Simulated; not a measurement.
Level of theory: DFT PBEsol, scalar-relativistic, plane waves, PAW. All cells share a 420 eV cutoff and Γ-centred k meshes spaced at most 0.3 Å⁻¹ (0.19 for metals, 2π included).

These are static lattice energies at zero pressure. The comparison covers the computed candidates alone. For metals, differences of a few meV/atom aren't resolved. No run is spin-polarised.

16 distinct structures were compared, and only named types are asked about.

(1) Which is lower for Rb, the omega or the fcc structure, and by how much?

(2) Which is lower for Rb, the indium (bct) or the simple hexagonal structure, and by how much?

(3) Which is lower for Rb, the dhcp or the simple hexagonal structure, and by how much?

Answers

(1) The fcc structure, by 10 meV/atom. It takes 86.8 Å³/atom against 87.0.

(2) The indium (bct) structure, by 53 meV/atom. It takes 86.7 Å³/atom against 89.8.

(3) The dhcp structure, by 56 meV/atom. It takes 86.6 Å³/atom against 89.8.

Timing: 33 of the runs behind this (PBEsol cell relaxation) took 2.8 s to 16 min of wall time each (median 33 s), on 1 to 4 threads of various AMD EPYC and Arm Neoverse processors (where recorded). Some hosts were shared, and the program was a development build.
